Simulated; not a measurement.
CaTl3: energy from the work of forces and stress

```yaml
crystal:
  lattice:
    - [4.79400, 0.00000, 0.00000]
    - [0.00000, 4.79400, 0.00000]
    - [0.00000, 0.00000, 4.79400]
  atoms:
    - { symbol: Ca, position: [0.00000, 0.00000, 0.00000] }
    - { symbol: Tl, position: [0.00000, 0.50000, 0.50000] }
    - { symbol: Tl, position: [0.50000, 0.00000, 0.50000] }
    - { symbol: Tl, position: [0.50000, 0.50000, 0.00000] }
```

These are results of DFT PBEsol, scalar-relativistic, plane waves, PAW, not measurements.

Plane waves to 420 eV, a k mesh through Γ of 10×10×10 on the computed 4-atom cell and Gaussian smearing (0.10 eV); no spin polarisation.

At the start the stress (GPa, compression positive, xx yy zz yz xz xy) is -0.75 -0.75 -0.75 0.00 0.00 0.00 and all forces are under 0.005 eV/Å. Each variant moves atoms by u and then strains the cell by ε, so an atom ends at (r + u)(1 + ε); shears are tensor components, each standing twice in ε. The starting volume is 110.18 Å³.

Variant 1: strain (xx yy zz yz xz xy, %) -3.79 -3.79 -3.79 0.00 0.00 0.00. There the stress is 4.75 4.75 4.75 0.00 0.00 0.00 GPa.

Variant 2: strain (xx yy zz yz xz xy, %) 4.59 4.59 4.59 0.00 0.00 0.00. There the stress is -4.04 -4.04 -4.04 0.00 0.00 0.00 GPa.

Variant 3: strain (xx yy zz yz xz xy, %) 1.77 1.77 1.77 0.00 0.00 0.00. There the stress is -2.35 -2.35 -2.35 0.00 0.00 0.00 GPa.

Variant 4: strain (xx yy zz yz xz xy, %) 1.84 1.84 1.84 0.00 0.00 0.00. There the stress is -2.40 -2.40 -2.40 0.00 0.00 0.00 GPa.

Question: Estimate each change of free energy from forces and stresses by the trapezoid rule along the path (r + tu)(1 + tε), t from 0 to 1, and compare with the computed change.

Answer: The derivative of the energy along the path is −F·u(1 + tε) for the atoms and −V σ(1 + tε)⁻¹ : ε for the cell, with F, σ and V taken at t (σ positive in compression; 1 eV/Å³ = 160.2 GPa). Averaging t = 0 and t = 1 gives, in meV per atom:
```tsv
variant	work on atoms	work on cell	sum	computed
1	0.0	35.6	35.6	31.7
2	0.0	61.3	61.3	65.7
3	0.0	14.6	14.6	14.9
4	0.0	15.4	15.4	15.7
```

The rule is exact for a quadratic energy surface and overshoots a term ct³ by c/2, so the difference between the last two columns measures the net anharmonic part along the path (terms of opposite sign can cancel, and the finite basis adds a little): 2 to 12 % here.

Spin–orbit coupling is left out, which can shift energies with elements as heavy as these.

Time and hardware: 5 timed runs behind this (PBEsol single point; inputs of 4 atoms) took 3.4 to 5 s of wall time each (median 4.8 s), on one thread (processor not recorded). The program was a development build.
